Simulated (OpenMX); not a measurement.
# Ir (P-1) in OpenMX: convergence with criterion

Aim: find how far criterion must go before the results for Ir settle, at PBE. This setting moves, with any that are tied to it; all else stays.

Program: OpenMX 3.8.5. These are calculated values, not measurements. Logs are shortened: lines on timing, memory, paths and dates and some standing lists are left out, and cuts for length are marked.

## 1. The cell of the first run

The typed cell holds 2 atoms: a = 2.751 Å, b = 2.751 Å, c = 4.462 Å, α = 90.00°, β = 90.00°, γ = 120.00°.

This isn't the form of Ir at room conditions, which is fcc.

The cell isn't the ideal one: atoms moved at random, drawn with an rms of 0.02 Å.

## 2. With criterion 1.0e-3

File Ir.dat:

```
System.CurrrentDirectory             ./
System.Name                          Ir
DATA.PATH                            ./DFT_DATA13
level.of.stdout                      1
level.of.fileout                     0
Species.Number                       1
<Definition.of.Atomic.Species
  Ir  Ir7.0-s3p2d2           Ir_PBE13
Definition.of.Atomic.Species>

Atoms.Number                         2
Atoms.SpeciesAndCoordinates.Unit     AU
<Atoms.SpeciesAndCoordinates
    1  Ir    0.0142774170    3.0370371649    2.0968606692   7.500  7.500
    2  Ir    2.6079657077    1.5024797165    6.3192440953   7.500  7.500
Atoms.SpeciesAndCoordinates>

Atoms.UnitVectors.Unit               AU
<Atoms.UnitVectors
     5.1993506861    0.0000000000    0.0000000000
    -2.5996753431    4.5027697773    0.0000000000
     0.0000000000    0.0000000000    8.4325059887
Atoms.UnitVectors>

scf.XcType                           GGA-PBE
scf.SpinPolarization                 off
scf.ElectronicTemperature            580.226
scf.energycutoff                     400.0
scf.maxIter                          100
scf.EigenvalueSolver                 band
scf.Kgrid                            9 9 5
scf.Mixing.Type                      rmm-diisk
scf.Init.Mixing.Weight               0.05
scf.Min.Mixing.Weight                0.001
scf.Max.Mixing.Weight                0.3
scf.Mixing.History                   25
scf.Mixing.StartPulay                8
scf.criterion                        1.0e-3
scf.stress.tensor                    on
MD.Type                              nomd
```

Potentials or basis: OpenMX 2013 PBE set, Ir7.0-s3p2d2, grid cutoff 400 Ry.

Started as:

```sh
> openmx Ir.dat -nt 1 > Ir.std
```

Wall time 2.4 min (1 thread of Intel Xeon 6975P-C (Granite Rapids), shared host); peak memory 0.65 GiB.

What came out:

```
Free energy            : -4368.9966 eV
Pressure               : 8.3 GPa
Largest force          : 0.147 eV/Å
Band gap on the k mesh : none (metal or under the smearing width)
```

## 3. With criterion 1.0e-4

Edit Ir.dat of step 2 so:

```diff
@@ -37,3 +37,3 @@
 scf.Mixing.StartPulay                8
-scf.criterion                        1.0e-3
+scf.criterion                        1.0e-4
 scf.stress.tensor                    on
```

Potentials or basis: OpenMX 2013 PBE set, Ir7.0-s3p2d2, grid cutoff 400 Ry.

Started as:

```sh
> openmx Ir.dat -nt 1 > Ir.std
```

Run time: 2.6 min. Hardware: 1 thread of Intel Xeon 6975P-C (Granite Rapids), shared host; peak memory 0.65 GiB.

What came out:

```
Free energy            : -4368.9967 eV
Pressure               : 8.3 GPa
Largest force          : 0.147 eV/Å
Band gap on the k mesh : none (metal or under the smearing width)
```

## 4. With criterion 1.0e-5

Edit Ir.dat of step 3 so:

```diff
@@ -37,3 +37,3 @@
 scf.Mixing.StartPulay                8
-scf.criterion                        1.0e-4
+scf.criterion                        1.0e-5
 scf.stress.tensor                    on
```

Started as:

```sh
> openmx Ir.dat -nt 1 > Ir.std
```

Wall time 2.7 min (1 thread of Intel Xeon 6975P-C (Granite Rapids), shared host); peak memory 0.65 GiB.

Results:

* Free energy: -4368.9967 eV
* Pressure: 8.3 GPa
* Largest force: 0.147 eV/Å
* Band gap on the k mesh: none (metal or under the smearing width)

## 5. With criterion 1.0e-6

Edit Ir.dat of step 4 so:

```diff
@@ -37,3 +37,3 @@
 scf.Mixing.StartPulay                8
-scf.criterion                        1.0e-5
+scf.criterion                        1.0e-6
 scf.stress.tensor                    on
```

Started as:

```sh
> openmx Ir.dat -nt 1 > Ir.std
```

It took 2.6 min on 1 thread of Intel Xeon 6975P-C (Granite Rapids), shared host; peak memory 0.65 GiB.

Results:

| Item | Value |
| --- | --- |
| Free energy | -4368.9967 eV |
| Pressure | 8.3 GPa |
| Largest force | 0.147 eV/Å |
| Band gap on the k mesh | none (metal or under the smearing width) |

## 6. With criterion 1.0e-7

Edit Ir.dat of step 5 so:

```diff
@@ -37,3 +37,3 @@
 scf.Mixing.StartPulay                8
-scf.criterion                        1.0e-6
+scf.criterion                        1.0e-7
 scf.stress.tensor                    on
```

Potentials or basis: OpenMX 2013 PBE set, Ir7.0-s3p2d2, grid cutoff 400 Ry.

Started as:

```sh
> openmx Ir.dat -nt 1 > Ir.std
```

It took 2.6 min on 1 thread of Intel Xeon 6975P-C (Granite Rapids), shared host; peak memory 0.65 GiB.

What came out:

```yaml
Free_energy: -4368.9967 eV
Pressure: 8.3 GPa
Largest_force: 0.147 eV/Å
Band_gap_on_the_k_mesh: none (metal or under the smearing width)
```

## 7. With criterion 1.0e-8

Edit Ir.dat of step 6 so:

```diff
@@ -37,3 +37,3 @@
 scf.Mixing.StartPulay                8
-scf.criterion                        1.0e-7
+scf.criterion                        1.0e-8
 scf.stress.tensor                    on
```

Started as:

```sh
> openmx Ir.dat -nt 1 > Ir.std
```

Wall time 2.9 min (1 thread of Intel Xeon 6975P-C (Granite Rapids), shared host); peak memory 0.65 GiB.

What came out:

| Property | Result |
| --- | --- |
| Free energy | -4368.9967 eV |
| Pressure | 8.3 GPa |
| Largest force | 0.147 eV/Å |
| Band gap on the k mesh | none (metal or under the smearing width) |

## 8. With criterion 1.0e-9

Edit Ir.dat of step 7 so:

```diff
@@ -37,3 +37,3 @@
 scf.Mixing.StartPulay                8
-scf.criterion                        1.0e-8
+scf.criterion                        1.0e-9
 scf.stress.tensor                    on
```

Started as:

```sh
> openmx Ir.dat -nt 1 > Ir.std
```

It took 2.8 min on 1 thread of Intel Xeon 6975P-C (Granite Rapids), shared host; peak memory 0.65 GiB.

Results:

```
Free energy            : -4368.9967 eV
Pressure               : 8.3 GPa
Largest force          : 0.147 eV/Å
Band gap on the k mesh : none (metal or under the smearing width)
```

## 9. With criterion 1.0e-10

Edit Ir.dat of step 8 so:

```diff
@@ -37,3 +37,3 @@
 scf.Mixing.StartPulay                8
-scf.criterion                        1.0e-9
+scf.criterion                        1.0e-10
 scf.stress.tensor                    on
```

Potentials or basis: OpenMX 2013 PBE set, Ir7.0-s3p2d2, grid cutoff 400 Ry.

Started as:

```sh
> openmx Ir.dat -nt 1 > Ir.std
```

Ir.out:

```text
Required cutoff energy (Ryd) for 3D-grids = 400.0000
      Used cutoff energy (Ryd) for 3D-grids = 381.6421, 381.6421, 404.7380
  Num. of grids of a-, b-, and c-axes = 28, 28, 54

  Num.Grid1.    28
  Num.Grid2.    28
  Num.Grid3.    54

  Cell_Volume =    197.417437976104 (Bohr^3)
  GridVol     =      0.004663110307 (Bohr^3)
  Cell vectors (bohr) of the grid cell (gtv)
    gtv_a =  0.185691095932,  0.000000000000,  0.000000000000
    gtv_b = -0.092845547968,  0.160813206332,  0.000000000000
    gtv_c =  0.000000000000,  0.000000000000,  0.156157518309
    |gtv_a| =  0.185691095932
    |gtv_b| =  0.185691095932
    |gtv_c| =  0.156157518309

***********************************************************

***********************************************************
                  SCF history at MD= 1
***********************************************************

   SCF=   1  NormRD=  1.000000000000  Uele= -30.532189183532
   SCF=   2  NormRD=  0.437214916052  Uele= -30.555498334269
   SCF=   3  NormRD=  0.405567951227  Uele= -30.578373140464
   SCF=   4  NormRD=  0.265341824127  Uele= -30.679340544176
   SCF=   5  NormRD=  0.177639659308  Uele= -30.736134589893
   SCF=   6  NormRD=  0.121027870054  Uele= -30.768319655802
   SCF=   7  NormRD=  0.083479073914  Uele= -30.786752353728
   SCF=   8  NormRD=  0.058054667207  Uele= -30.797449539303
   SCF=   9  NormRD=  0.001866736367  Uele= -30.813351906930
   SCF=  10  NormRD=  0.000236505937  Uele= -30.814029864678
   SCF=  11  NormRD=  0.000030272583  Uele= -30.813978481425
   SCF=  12  NormRD=  0.000008101923  Uele= -30.813979327409
   SCF=  13  NormRD=  0.000001038085  Uele= -30.813979286759
   SCF=  14  NormRD=  0.000000231582  Uele= -30.813979162983
   SCF=  15  NormRD=  0.000000251418  Uele= -30.813979162338
   SCF=  16  NormRD=  0.000000005688  Uele= -30.813979160594
   SCF=  17  NormRD=  0.000000000401  Uele= -30.813979160292
   SCF=  18  NormRD=  0.000000000043  Uele= -30.813979160261

***********************************************************
        Total energy (Hartree) at MD = 1
***********************************************************

  Uele.        -30.813979160261

  Ukin.         59.071983783850
  UH0.       -3040.527166795121
  UH1.           0.002866241156
  Una.         -40.439237226907
  Unl.         -24.281335889007
  Uxc0.        -14.305492400620
  Uxc1.        -14.305492400620
  Ucore.      2914.226955415254
  Uhub.          0.000000000000
  Ucs.           0.000000000000
  Uzs.           0.000000000000
  Uzo.           0.000000000000
[... 125 lines left out ...]

***********************************************************
                   Mulliken populations
***********************************************************

  Total spin moment (muB)   0.000000000

                    Up spin      Down spin     Sum           Diff
      1   Ir      7.500000000  7.500000000  15.000000000   0.000000000
      2   Ir      7.500000000  7.500000000  15.000000000   0.000000000

 Sum of MulP: up   =    15.00000 down          =    15.00000
              total=    30.00000 ideal(neutral)=    30.00000

  Decomposed Mulliken populations

    1   Ir          Up spin      Down spin     Sum           Diff
            multiple
  s           0    0.310813724  0.310813724   0.621627449   0.000000000
   sum over m      0.310813724  0.310813724   0.621627449   0.000000000
  s           1   -0.000055392 -0.000055392  -0.000110784   0.000000000
   sum over m     -0.000055392 -0.000055392  -0.000110784   0.000000000
  s           2    0.005558122  0.005558122   0.011116243   0.000000000
   sum over m      0.005558122  0.005558122   0.011116243   0.000000000
   sum over m+mul  0.316316454  0.316316454   0.632632908   0.000000000
  px          0    0.997307080  0.997307080   1.994614160   0.000000000
  py          0    0.997294868  0.997294868   1.994589736   0.000000000
  pz          0    0.997267097  0.997267097   1.994534194   0.000000000
   sum over m      2.991869045  2.991869045   5.983738090   0.000000000
  px          1    0.148109783  0.148109783   0.296219566   0.000000000
  py          1    0.148757074  0.148757074   0.297514149   0.000000000
  pz          1    0.146942894  0.146942894   0.293885788   0.000000000
   sum over m      0.443809752  0.443809752   0.887619504   0.000000000
   sum over m+mul  3.435678797  3.435678797   6.871357593   0.000000000
  d3z^2-r^2   0    0.718428554  0.718428554   1.436857107   0.000000000
  dx^2-y^2    0    0.741384701  0.741384701   1.482769401   0.000000000
  dxy         0    0.740689121  0.740689121   1.481378243   0.000000000
  dxz         0    0.746416107  0.746416107   1.492832214   0.000000000
  dyz         0    0.743531612  0.743531612   1.487063224   0.000000000
   sum over m      3.690450095  3.690450095   7.380900190   0.000000000
  d3z^2-r^2   1    0.012707011  0.012707011   0.025414023   0.000000000
  dx^2-y^2    1    0.011364099  0.011364099   0.022728198   0.000000000
  dxy         1    0.011487115  0.011487115   0.022974229   0.000000000
  dxz         1    0.011125810  0.011125810   0.022251619   0.000000000
  dyz         1    0.010870620  0.010870620   0.021741240   0.000000000
   sum over m      0.057554655  0.057554655   0.115109309   0.000000000
   sum over m+mul  3.748004749  3.748004749   7.496009499   0.000000000

    2   Ir          Up spin      Down spin     Sum           Diff
            multiple
  s           0    0.310813724  0.310813724   0.621627449   0.000000000
   sum over m      0.310813724  0.310813724   0.621627449   0.000000000
  s           1   -0.000055392 -0.000055392  -0.000110784   0.000000000
   sum over m     -0.000055392 -0.000055392  -0.000110784   0.000000000
  s           2    0.005558122  0.005558122   0.011116243   0.000000000
   sum over m      0.005558122  0.005558122   0.011116243   0.000000000
   sum over m+mul  0.316316454  0.316316454   0.632632908   0.000000000
  px          0    0.997307080  0.997307080   1.994614160   0.000000000
  py          0    0.997294868  0.997294868   1.994589736   0.000000000
  pz          0    0.997267097  0.997267097   1.994534194   0.000000000
   sum over m      2.991869045  2.991869045   5.983738090   0.000000000
  px          1    0.148109783  0.148109783   0.296219566   0.000000000
  py          1    0.148757074  0.148757074   0.297514149   0.000000000
  pz          1    0.146942894  0.146942894   0.293885788   0.000000000
   sum over m      0.443809752  0.443809752   0.887619504   0.000000000
   sum over m+mul  3.435678797  3.435678797   6.871357593   0.000000000
  d3z^2-r^2   0    0.718428554  0.718428554   1.436857107   0.000000000
  dx^2-y^2    0    0.741384701  0.741384701   1.482769401   0.000000000
  dxy         0    0.740689121  0.740689121   1.481378243   0.000000000
  dxz         0    0.746416107  0.746416107   1.492832214   0.000000000
  dyz         0    0.743531612  0.743531612   1.487063224   0.000000000
   sum over m      3.690450095  3.690450095   7.380900190   0.000000000
  d3z^2-r^2   1    0.012707011  0.012707011   0.025414023   0.000000000
  dx^2-y^2    1    0.011364099  0.011364099   0.022728198   0.000000000
  dxy         1    0.011487115  0.011487115   0.022974229   0.000000000
  dxz         1    0.011125810  0.011125810   0.022251619   0.000000000
  dyz         1    0.010870620  0.010870620   0.021741240   0.000000000
   sum over m      0.057554655  0.057554655   0.115109309   0.000000000
   sum over m+mul  3.748004749  3.748004749   7.496009499   0.000000000

***********************************************************
       xyz-coordinates (Ang) and forces (Hartree/Bohr)
***********************************************************

<coordinates.forces
  2
    1    Ir     0.00756   1.60713   1.10961  -0.000404493881 -0.002592764178  0.001156385423
    2    Ir     1.38008   0.79508   3.34400   0.000404493882  0.002592764178 -0.001156385423
coordinates.forces>

***********************************************************
       Fractional coordinates of the final structure
***********************************************************

     1     Ir     0.33998700000591   0.67448199999270   0.24866400000307
     2     Ir     0.66843399999737   0.33367899999563   0.74939099999076
```

Ir.std:

```text
*******************************************************
 Welcome to OpenMX   Ver. 3.8.5
 Copyright (C), 2002-2014, T. Ozaki
 OpenMX comes with ABSOLUTELY NO WARRANTY.
 This is free software, and you are welcome to
 redistribute it under the constitution of the GNU-GPL.
*******************************************************
[... 210 lines left out ...]
  Uzs   =       0.000000000000
  Uzo   =       0.000000000000
  Uef   =       0.000000000000
  UvdW  =       0.000000000000
  Utot  =    -160.556919272016

*******************************************************
             MD or geometry opt. at MD = 1
*******************************************************

outputting data on grids to files...

The calculation was normally finished.
```

Run time: 2.8 min. Hardware: 1 thread of Intel Xeon 6975P-C (Granite Rapids), shared host; peak memory 0.65 GiB.

Results:

- Free energy: -4368.9967 eV
- Pressure: 8.3 GPa
- Largest force: 0.147 eV/Å
- Band gap on the k mesh: none (metal or under the smearing width)

## 10. Result

| criterion | energy less the tightest run, at zero smearing (meV/atom) | SCF cycles | CPU time (s) | peak memory (GiB) |
| --- | --- | --- | --- | --- |
| 1.0e-3 | 0.02 | 10 | 140 | 0.65 |
| 1.0e-4 | 0.00 | 11 | 150 | 0.65 |
| 1.0e-5 | 0.00 | 12 | 160 | 0.65 |
| 1.0e-6 | 0.00 | 12 | 160 | 0.65 |
| 1.0e-7 | 0.00 | 13 | 150 | 0.65 |
| 1.0e-8 | 0.00 | 15 | 170 | 0.65 |
| 1.0e-9 | 0.00 | 15 | 170 | 0.65 |
| 1.0e-10 | 0.00 | 18 | 170 | 0.65 |

Against the tightest run, the energy stays within 1 meV/atom from 1.0e-3 on. The tightest run that finished is the yardstick and may itself not be fully converged.

Caveats: the basis of atomic orbitals isn't converged, which shifts pressures, moduli and gaps.
